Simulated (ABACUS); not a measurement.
The system is CsI.

```xyz
2
Lattice="0.0000 3.9051 3.9051 3.9051 0.0000 3.9051 3.9051 3.9051 0.0000" Properties=species:S:1:pos:R:3 pbc="T T T"
Cs    0.0000    0.0000    0.0000
I     3.9051    3.9051    3.9051
```

The cell comes from a database or a generator and needn't be the stable form of this composition.

```yaml
Program: ABACUS 3.10.1
Task: single point
Functional: PBE
Potentials_or_basis: PseudoDojo NC SR 0.4.1 PBE standard
Cutoff: 966 eV
Density_cutoff: 3864 eV
Basis: plane waves
k_mesh: 6 × 6 × 6
Occupations: fermi-dirac, width 0.05 eV
Spin: no spin polarisation
```

On this cell: pressure 0.1 GPa; largest force zero by symmetry; band gap on the k mesh 3.90 eV, direct.

The same run follows on a disturbed copy (atoms moved at random, drawn with an rms of 0.05 Å):

```
CELL_PARAMETERS angstrom
0.00000 3.90508 3.90508
3.90508 0.00000 3.90508
3.90508 3.90508 0.00000
ATOMIC_POSITIONS crystal
Cs 0.00110 0.00043 0.98886
I 0.51147 0.49353 0.49379
```

Question: What does the disturbed cell give?

Answer: The energy moves by +0.7 meV/atom; pressure 0.1 GPa; largest force 0.047 eV/Å; band gap on the k mesh 3.90 eV, direct.

Forces on the atoms (eV/Å):
```
Cs  -0.006  0.046  0.010
I    0.006 -0.046 -0.010
```

Caveats: spin-orbit coupling is left out, which moves the levels of the heavy elements.

Run times: of two timed runs behind this (PBE single point; inputs of 2 atoms), the shorter took 7.4 s of wall time and the longer 53 s, on 4 MPI ranks of Intel Xeon 6975P-C (Granite Rapids). Launch command: `OMP_NUM_THREADS=1 mpirun -np 4 abacus > log`. The hosts were shared, so the times are rough.
